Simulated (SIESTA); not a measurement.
# Te2Pd (Merenskyite) under changes of volume

One of the cells (24.111 Å³/atom); the others are scaled copies at fixed shape and fractional positions:

```
Te Pd
1.0
     4.03650    0.00000    0.00000
    -2.01825    3.49571    0.00000
     0.00000    0.00000    5.12620
Te Pd
2 1
Direct
  0.66667 0.33333 0.75000
  0.33333 0.66667 0.25000
  0.00000 0.00000 0.00000
```

```yaml
Program: SIESTA 5.4.2
Functional: PBEsol
Potentials_or_basis: PseudoDojo 0.4 standard (PBEsol files)
Basis: DZP (energy shift 0.003 Ry; two zetas on semicore shells)
Grid_cutoff: 800 Ry
Energy_shift: 0.003 Ry
k_mesh: 8 × 8 × 5
Occupations: fermi-dirac, width 0.05 eV
Spin: no spin polarisation
```

| volume (Å³/atom) | energy over the lowest point (meV/atom) | pressure (GPa) | largest force (eV/Å) |
| --- | --- | --- | --- |
| 22.664 | 99.14 | 13.3 | 1.935 |
| 23.147 | 64.03 | 10.1 | 1.646 |
| 23.629 | 37.58 | 7.5 | 1.397 |
| 24.111 | 18.50 | 5.2 | 1.171 |
| 24.593 | 6.17 | 3.0 | 0.948 |
| 25.075 | ? | ? | ? |
| 25.558 | 0.00 | -0.6 | 0.572 |

Problem. What does the run at 25.075 Å³/atom give?

Solution. Energy over the lowest point 0.52 meV/atom; pressure 1.0 GPa; largest force 0.745 eV/Å.

Worked out: A Birch-Murnaghan fit of order 3 (a polynomial in V^(-2/3)) to the other rows has its minimum at 25.34 Å³/atom with B0 = V·E''(V) = 94 GPa and B' = 3.9 at fixed shape and positions, which overstates the stiffness. It gives 0.27 meV/atom at 25.075 Å³/atom, against the run's 0.52, and -dE/dV = 1.0 GPa, against 1.0.

Energies are extrapolated to zero smearing.

Caveats: the cell's inner coordinates are idealised or old, which leaves forces on the atoms; the basis of atomic orbitals isn't converged, which shifts pressures, moduli and gaps.

Cost: 7 timed runs behind this (PBEsol single point; inputs of 3 atoms) took 71 s to 1.7 min of wall time each (median 80 s), on one thread of Intel Xeon Platinum 8375C (Ice Lake). Launch command of the longest: `siesta < Te2Pd.fdf > Te2Pd.out 2>&1`. The hosts were shared with other jobs.
